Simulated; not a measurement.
**From a trial cell to the properties of LaRuSi**

**What was measured.** A cell as deposited of tetragonal LaRuSi (space group P4/nmm), temperature not stated, from the Crystallography Open Database (1993), has a, c = 4.211, 7.078 Å and 20.92 Å³/atom.

Method: HSE06, scalar-relativistic; no spin polarisation; PAW, 420 eV, Γ-centred 6×6×4 mesh, 0.05 eV Gaussian smearing. The datasets are the program's generated set soft_2.

The chain of runs began from a cell as deposited in COD, expanded in volume.

The start, 1 % over the database's volume:

```
La Si Ru
1.0
     4.22499    0.00000    0.00000
     0.00000    4.22499    0.00000
     0.00000    0.00000    7.10152
La Si Ru
2 2 2
Direct
  0.50000 0.00000 0.67900
  0.00000 0.50000 0.32100
  0.50000 0.00000 0.17500
  0.00000 0.50000 0.82500
  0.00000 0.00000 0.00000
  0.50000 0.50000 0.00000
```

The steps in volume:

| run | level | k-mesh | kind | V (Å³/atom) | P (GPa) | E − E(final) (meV/atom) | gap on the mesh (eV) |
| --- | --- | --- | --- | --- | --- | --- | --- |
| 1 | PBE | 6×6×4 | cell and atoms relaxed | 21.63 | 0.0 | – | metal |
| 2 | HSE06 | 6×6×4 | fixed cell | 21.63 | -2.8 | 10.2 | metal |
| 3 | HSE06 | 6×6×4 | shape and atoms relaxed, volume fixed | 21.23 | 1.2 | 2.6 | metal |
| 4 | HSE06 | 6×6×4 | shape and atoms relaxed, volume fixed | 21.34 | 1.0 | 1.6 | metal |
| 5 | HSE06 | 6×6×4 | shape and atoms relaxed, volume fixed | 21.89 | -0.3 | 0.0 | metal |
| 6 | HSE06 | 6×6×4 | shape and atoms relaxed, volume fixed | 21.76 | 0.0 | 0.0 | metal |

The volume is at zero pressure for this level.

The final structure (symmetry read at 0.01 Å). Symmetry: P4/nmm, No. 129, tetragonal system. Conventional cell: a = 4.219 Å, b = 4.219 Å, c = 7.335 Å, α = 90.00°, β = 90.00°, γ = 90.00°. La (site symmetry 4mm) has 4 Ru at 3.10 Å and 5 Si at 3.19 to 3.41 Å as nearest neighbours. Si (site symmetry 4mm) has 4 Ru at 2.40 Å as nearest neighbours. Ru (site symmetry -4m2) is surrounded by 4 Si at 2.40 Å. (Shells end 15 % past the nearest neighbour.)

At the final geometry the gap is zero (metallic). The runs in the table took roughly 130 core-minutes.

**Comparison.** The computed cell (4.219, 7.335 Å, 21.76 Å³/atom) differs from the database's by +4.0 % in volume, about +1.3 % in length. The axes miss by +0.2 %, +3.6 %. The static lattice lacks zero-point motion and thermal expansion, so this level's own overestimate is larger than the figure.

Scalar-relativistic only: spin–orbit splittings of the heavy atoms' levels are missing. Pressures of hybrids are less tightly converged. For a metal under a hybrid functional this mesh is coarse.
